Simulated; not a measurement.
VO2 under changes of volume

One of the cells (12.336 Å³/atom); the others are scaled copies at fixed shape and fractional positions:

```xyz
3
Lattice="2.5121 -1.5336 0.0000 2.5121 1.5336 0.0000 -1.5529 0.0000 4.8032" Properties=species:S:1:pos:R:3 pbc="T T T"
V     0.0000    0.0000    0.0000
O     0.0740    0.0000    3.8374
O     3.3972    0.0000    0.9658
```

The cell comes from a database or a generator and needn't be the stable form of this composition.

| Quantity | Value |
| --- | --- |
| Program | unnamed code |
| Functional | PBE |
| Dispersion | D4 |
| Potentials or basis | built-in PAW |
| Cutoff | 420 eV (not typed: the program's choice for these potentials) |
| k mesh | 10 × 10 × 6 |
| Occupations | fermi-dirac, width 0.05 eV |
| Spin | collinear spin, ferromagnetic start |
| Starting moments | [2.0, 0.0, 0.0] μB |

```tsv
volume (Å³/atom)	energy over the lowest point (meV/atom)	pressure (GPa)	largest force (eV/Å)
11.596	0.00	1.0	0.601
11.843	1.58	-3.0	0.368
12.090	9.01	-6.6	0.356
12.336	21.65	-9.8	0.537
12.583	?	?	?
12.830	60.47	-15.2	0.985
13.077	85.67	-17.5	1.198
```

What does the run at 12.583 Å³/atom give?

Energy over the lowest point 38.99 meV/atom; pressure -12.7 GPa; largest force 0.762 eV/Å.

Worked out: A Birch-Murnaghan fit of order 3 (a polynomial in V^(-2/3)) to the other rows has its minimum at 11.66 Å³/atom with B0 = V·E''(V) = 196 GPa and B' = 4.5 at fixed shape and positions, which overstates the stiffness. It gives 38.98 meV/atom at 12.583 Å³/atom, against the run's 38.99, and -dE/dV = -12.6 GPa, against -12.7.

Energies are extrapolated to zero smearing.

Caveats: pairwise dispersion overbinds metals, which lowers pressure and volume; forces of over 1 eV/Å show positions far from the minimum, so gaps and moduli don't describe the material at rest (some runs).

Cost: 7 timed runs behind this (PBE+D4 single point; inputs of 3 atoms) took 7 to 9.7 s of wall time each (median 8.9 s), on 2 threads of Arm Neoverse V2. Launch command: `dft run input.yaml --threads 2 --pin off --max-ram 5120MiB --backend cpu --events-out ev --progress --plain --runs-dir out`. The hosts were shared, so the times are rough. The program was a development build.
